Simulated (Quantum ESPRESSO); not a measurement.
Runs of Quantum ESPRESSO 7.5 on Pa. Symmetry: I4/mmm, No. 139, tetragonal system. Conventional cell: a = 3.925 Å, b = 3.925 Å, c = 3.238 Å, α = 90.00°, β = 90.00°, γ = 90.00°. Around Pa (site symmetry 4/mmm) lie 10 Pa at 3.21 to 3.24 Å. 

| task | level | potentials or basis | spin | cell | cutoff (eV) | form of the LDA correlation | most ionic steps | forc conv thr | etot conv thr | ion dynamics | gap on the mesh (eV) | pressure (GPa) |
| --- | --- | --- | --- | --- | --- | --- | --- | --- | --- | --- | --- | --- |
| band structure | PBE | unnamed-code NC SR PBE actinides with PseudoDojo | off | as given | 1116 | - | - | - | - | - | none | -0.8 |
| band structure | PBEsol | unnamed-code NC FR PBE actinides with PseudoDojo | SOC, no magnetisation | as given | 1156 | - | - | - | - | - | none | (a) |
| band structure | LDA | unnamed-code NC SR PBE actinides with PseudoDojo | off | as given | 1116 | PZ81 | - | - | - | - | none | -8.3 |
| relaxation of cell and atoms | PBE | unnamed-code NC SR PBE actinides with PseudoDojo | off | relaxed to 0.3 kbar | 1116 | - | 40 | 0.0004 Ry/bohr | 1e-05 Ry | bfgs | none | 0.0 |
| relaxation of cell and atoms | PBE+D3(BJ) | unnamed-code NC SR PBE actinides with PseudoDojo | off | relaxed to 0.3 kbar | 1116 | - | 40 | 0.0004 Ry/bohr | 1e-05 Ry | bfgs | none | 0.0 |
| band structure | PBEsol | unnamed-code NC SR PBE actinides with PseudoDojo | off | as given | 1116 | - | - | - | - | - | none | -6.1 |

Alike in all rows: k mesh 11 × 11 × 11; smearing fermi-dirac 0.05 eV.

Problem. Estimate the missing entries.

Solution. (a) -5.4.

Caveats: spin-orbit coupling is left out, which moves the levels of the heavy elements (some runs); the potentials were made for another functional, which shifts forces and pressure (some runs); pairwise dispersion overbinds metals, which lowers pressure and volume (some runs).

A k mesh can miss the band edges, and rows without SOC leave out spin-orbit coupling on Pa.

A gap of «none» marks a metal or a gap under the smearing width.

Wall time of the runs: LDA band structure, 57 s; PBEsol band structure, 57 s; PBE band structure, 58 s; PBE cell relaxation, 4 min; PBE+D3(BJ) cell relaxation, 4 min; PBEsol band structure with spin-orbit coupling, 4.8 min. They ran on 2 MPI ranks of Arm Neoverse V1. The times give a sense of scale, and aren't a controlled comparison. The hosts were shared with other jobs, which can slow a run.
